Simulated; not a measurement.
# LuTe: the cost of one run

Method: DFT r²SCAN, scalar-relativistic.

### Step 1. Starting point

Symmetry: Fm-3m, No. 225, cubic system. The conventional cell has a = 6.014 Å, b = 6.014 Å, c = 6.014 Å, α = 90.00°, β = 90.00°, γ = 90.00°. Lu (site symmetry m-3m) is surrounded by 6 Te at 3.01 Å. Te (site symmetry m-3m) has 6 Lu at 3.01 Å as nearest neighbours.

As a file:

```
CELL_PARAMETERS angstrom
0.00000 3.00691 3.00691
3.00691 0.00000 3.00691
3.00691 3.00691 0.00000
ATOMIC_POSITIONS crystal
Lu 0.00000 0.00000 0.00000
Te 0.50000 0.50000 0.50000
```

Structure from a Materials Project entry, not relaxed further.

Atoms are numbered in the order of the input: Lu1, Te2.

### Step 2. LAPW, all electrons

File input.yaml:

```yaml
crystal:
  lattice:
    - [0.0, 3.0069086034, 3.0069086034]
    - [3.0069086034, 0.0, 3.0069086034]
    - [3.0069086034, 3.0069086034, 0.0]
  atoms:
    - { symbol: Lu, position: [0.0, 0.0, 0.0] }
    - { symbol: Te, position: [0.5, 0.5, 0.5] }
kpoints:
  mp_grid: { grid: [12, 12, 12] }
  band_path:
    path:
      - [0.0, 0.0, 0.0]
      - [0.5, 0.0, 0.5]
      - [0.625, 0.25, 0.625]
      - [0.375, 0.375, 0.75]
      - [0.0, 0.0, 0.0]
      - [0.5, 0.5, 0.5]
      - [0.5, 0.25, 0.75]
      - [0.5, 0.0, 0.5]
    npoints: 14
scf:
  occupations: { method: fermi_dirac, width: 0.08 }
hamiltonian:
  xc: r2scan
  pseudopotentials: { kind: all_electron, lapw: { basis_error: 0.001 } }
output:
  forces: true
  stress: true
  eigenvalues: true
  populations: true
  dos: { projected: true, de: 0.2, e_range: [-14, 8] }
```

Command:

```bash
> dft run input.yaml --threads 1 --pin off --max-ram 2048MiB --backend cpu --events-out ev --progress --plain --runs-dir out
```

**Question.** How long does this run take on 1 thread of Arm Neoverse V1, shared host?

About 51 s.
